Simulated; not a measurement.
TlNi2S2

Method: PBE, scalar-relativistic; collinear spin; PAW, 420 eV, Γ-centred 10×10×10 mesh, 0.05 eV Gaussian smearing; PAW files: the program's generated set soft_2.

```xyz
5
Lattice="-1.9057 1.9057 6.4567 1.9057 -1.9057 6.4567 1.9057 1.9057 -6.4567" Properties=species:S:1:pos:R:3 pbc="T T T"
Tl    0.0000    0.0000    0.0000
Ni    0.0000    1.9057    3.2284
Ni    1.9057    0.0000    3.2284
S     0.0000    0.0000    4.4190
S     0.0000    0.0000    8.4945
```

The chain of runs began from a cell as deposited in COD, expanded in volume.

Magnetic state: non-magnetic, site spin moments none.

The run above is the reference. The same cell was run again with other input settings; several of them aren't fit for production, so the rows show the settings' effect and aren't properties of the material.

| keys changed | outcome | ΔE (meV/atom) | P (GPa) | gap on the mesh (eV) | cell moment (μB) | largest force component (eV/Å) | SCF iterations | rough core-seconds | new warnings |
| --- | --- | --- | --- | --- | --- | --- | --- | --- | --- |
| none (reference) | converged | 0.0 | 0.0 | metal | 0.00 | 0.001 | – | – | – |
| hamiltonian.dispersion: "d3bjatm" | converged | – | -2.0 | metal | 0.00 | 0.064 | 16 | 60 | dispersion switch in reach |
| scf.occupations.method: "gaussian" → "fermi_dirac"; kpoints.mp_grid.grid: [10, 10, 10] → [15, 15, 15] | converged | -1.3 | 0.0 | metal | 0.00 | 0.052 | 15 | 230 | – |
| basis.ecutrho_ratio: 4 → 12; kpoints.mp_grid.grid: [10, 10, 10] → [15, 15, 15] | converged | -1.4 | -0.1 | metal | 0.00 | 0.040 | 15 | 160 | – |
| kpoints.mp_grid.shift: [0.5, 0.5, 0.5]; basis.xc_grid: 1; scf.occupations.width: 0.05 → 0.1 | converged | -0.3 | 0.0 | metal | 0.00 | 0.023 | 15 | 80 | – |
| basis.xc_grid: 3; scf.algorithm: "direct_min" | converged | 0.0 | 0.0 | metal | 0.00 | 0.001 | 14 | 230 | – |

ΔE is the energy with the smearing extrapolated to zero. It is left out where the change alters the Hamiltonian or the spin treatment. The varied runs start from atomic densities (corrected by the program's trained start where that serves), with the default search for lower states unless a row changes it.

Problem. What happens with these changes: kpoints.mp_grid.shift: [0.5, 0.5, 0.5]?

Solution. outcome converged, ΔE (meV/atom) -0.1, P (GPa) 0.0, gap on the mesh (eV) metal, cell moment (μB) 0.00, largest force component (eV/Å) 0.000, SCF iterations 16, rough core-seconds 60.

The pair part of a dispersion correction pulls inward (a three-body part mostly pushes out), and in metals and ionic crystals with large ions it often overbinds.

3 further runs (cut off, refused for memory, with changed atoms or starts, or in doubt) are left out.

Of the reference: These numbers lack spin–orbit coupling.

Hardware for the timed runs behind this: 4 threads of Arm Neoverse V2. The hosts were shared, and the program was a development build.
